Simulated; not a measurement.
Input of a run:

Contents of input.yaml:

```yaml
crystal:
  lattice:
    - [1.3245967099, 0.764756267, 4.2398614195]
    - [-1.3245967099, 0.764756267, 4.2398614195]
    - [0.0, -1.5295125341, 4.2398614195]
  atoms:
    - { symbol: Ir, position: [0.0, 0.0, 0.0], spin: 0.43 }
    - { symbol: Mn, position: [0.5, 0.5, 0.5], spin: 1.9 }
hamiltonian:
  xc: pbesol
  pseudopotentials: { kind: paw }
magnetization:
  spin_polarized: true
kpoints:
  mp_grid: { grid: [12, 12, 12] }
scf:
  occupations: { method: fermi_dirac, width: 0.05 }
output:
  forces: true
  stress: true
  eigenvalues: true
  write_density: true
  write_potential: true
  elf: true
  volumetric_format: npy
```

Potentials or basis: built-in PAW.

Launch:

```bash
$ dft run input.yaml --threads 2 --pin off --max-ram 5632MiB --backend cpu --events-out ev --progress --plain --runs-dir out
```

(1) Predict the net moment.

(2) What does it give for the site moments?

Answers

(1) 1.19 μB per cell.

(2) Ir -0.06; Mn +1.23 μB.

Run time: the PBEsol single point behind this (2 atoms in its input) needed 28 s (wall time) on 2 threads of Intel Xeon at 2.5 GHz (Skylake/Cascade Lake), with a peak memory of 0.5 GiB. The host was shared, so the time is rough. The program was a development build.
